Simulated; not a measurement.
Runs of the program on CsBr. The structure is cubic, space group Pm-3m (No. 221). Conventional cell: a = 4.326 Å, b = 4.326 Å, c = 4.326 Å, α = 90.00°, β = 90.00°, γ = 90.00°. Cs (site symmetry m-3m) is surrounded by 8 Br at 3.75 Å. Br (site symmetry m-3m) has 8 Cs at 3.75 Å as nearest neighbours. The cell comes from a database or a generator and needn't be the stable form of this composition.

```tsv
level	gap on the mesh (eV)	pressure (GPa)	relaxed volume (Å³/atom)
PBE+D4	(c)	0.0	40.47
PBE+D3(BJ)-ATM	4.46	0.0	40.06
PBE	(b)	0.0	(a)
PBE+D3(BJ)	4.48	0.0	39.83
```

Alike in all rows: task relaxation of cell and atoms; potentials or basis built-in PAW; no spin polarisation; cell relaxed; k mesh 6 × 6 × 6; cutoff (eV) 420; smearing fermi-dirac 0.05 eV.

Problem. Fill in the values left out.

Solution. (a) 42.20; (b) 4.26; (c) 4.42.

Caveats: the plane-wave basis is chosen anew once the cell has moved, so the energies of steps on either side of that aren't comparable; spin-orbit coupling is left out, which moves the levels of the heavy elements.

A k mesh can miss the band edges, and the runs leave out spin-orbit coupling on Br, Cs.

Cost: 4 timed runs behind this (inputs of 2 atoms) took 1.6 to 2.8 s of wall time each, on 2 threads of Arm Neoverse V2. For example: PBE+D4 cell relaxation, 1.6 s; PBE+D3(BJ) cell relaxation, 2.8 s; PBE cell relaxation, 2.8 s. This isn't a like-for-like benchmark. The hosts were shared, and the program was a development build.
